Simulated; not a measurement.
## NaTaGeO5: what each run costs

Cell: 32 atoms, space group P2_1/c, a = 6.838 Å, b = 8.930 Å, c = 7.414 Å, α = 90.00°, β = 114.80°, γ = 90.00°.

All runs are DFT with the program on 1 thread of Arm Neoverse V1 (aarch64; 8 cores open to the job, memory cap 3.0 GiB, no GPU), a shared host.

Task: Rank the runs by wall time, shortest first.
A. single point, PBE, 420 eV, 4×3×3 k-points, smearing 0.02 eV
B. single point at relaxed positions, r2SCAN, 500 eV, 4×3×3 k-points, smearing 0.02 eV
C. relaxation of the ions, PBE, 420 eV, 4×3×3 k-points, smearing 0.02 eV

Result: A (2 min, 1.1 GiB), B (4 min, 2.1 GiB), C (7.6 min, 1.2 GiB).
